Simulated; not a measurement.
**MgTe under changes of volume**

One of the cells (26.262 Å³/atom); the others are scaled copies at fixed shape and fractional positions:

```xyz
2
Lattice="0.0000 2.9724 2.9724 2.9724 0.0000 2.9724 2.9724 2.9724 0.0000" Properties=species:S:1:pos:R:3 pbc="T T T"
Te    2.9724    2.9724    2.9724
Mg    0.0000    0.0000    0.0000
```

The cell comes from a database or a generator and needn't be the stable form of this composition.

```yaml
Program: an electronic-structure code
Functional: LDA
Potentials_or_basis: all-electron LAPW, scalar-relativistic
Cutoff: 169 eV (chosen from the basis error)
Basis_error_allowed: 0.001 eV/atom
k_mesh: 8 × 8 × 8
Occupations: fermi-dirac, width 0.05 eV
Spin: no spin polarisation
```

| volume (Å³/atom) | energy over the lowest point (meV/atom) | pressure (GPa) | gap on the mesh (eV) |
| --- | --- | --- | --- |
| 24.686 | ? | ? | ? |
| 25.211 | 0.00 | -0.5 | 0.38 |
| 25.736 | 3.22 | -1.5 | 0.37 |
| 26.262 | 9.56 | -2.4 | 0.36 |
| 26.787 | 18.70 | -3.2 | 0.35 |
| 27.312 | 30.36 | -3.9 | 0.34 |
| 27.837 | 44.26 | -4.6 | 0.33 |

What does the run at 24.686 Å³/atom give?

Energy over the lowest point 0.27 meV/atom; pressure 0.7 GPa; gap on the mesh 0.39 eV.

Worked out: A Birch-Murnaghan fit of order 3 (a polynomial in V^(-2/3)) to the other rows has its minimum at 24.98 Å³/atom, just outside them, with B0 = V·E''(V) = 53 GPa and B' = 4.2. It gives 0.27 meV/atom at 24.686 Å³/atom, against the run's 0.27, and -dE/dV = 0.7 GPa, against 0.7. 

Energies are extrapolated to zero smearing.

Caveats: spin-orbit coupling is left out, which moves the levels of the heavy elements.

A mesh can miss the band edges.

Run times: 7 timed runs behind this (LDA single point; inputs of 2 atoms) took 2.5 to 3.2 s of wall time each (median 2.9 s), on one thread of Intel Xeon 6975P-C (Granite Rapids). Launch command: `dft run input.yaml --threads 1 --pin off --max-ram 3072MiB --backend cpu --events-out ev --progress --plain --runs-dir out`. The hosts were shared, and the program was a development build.
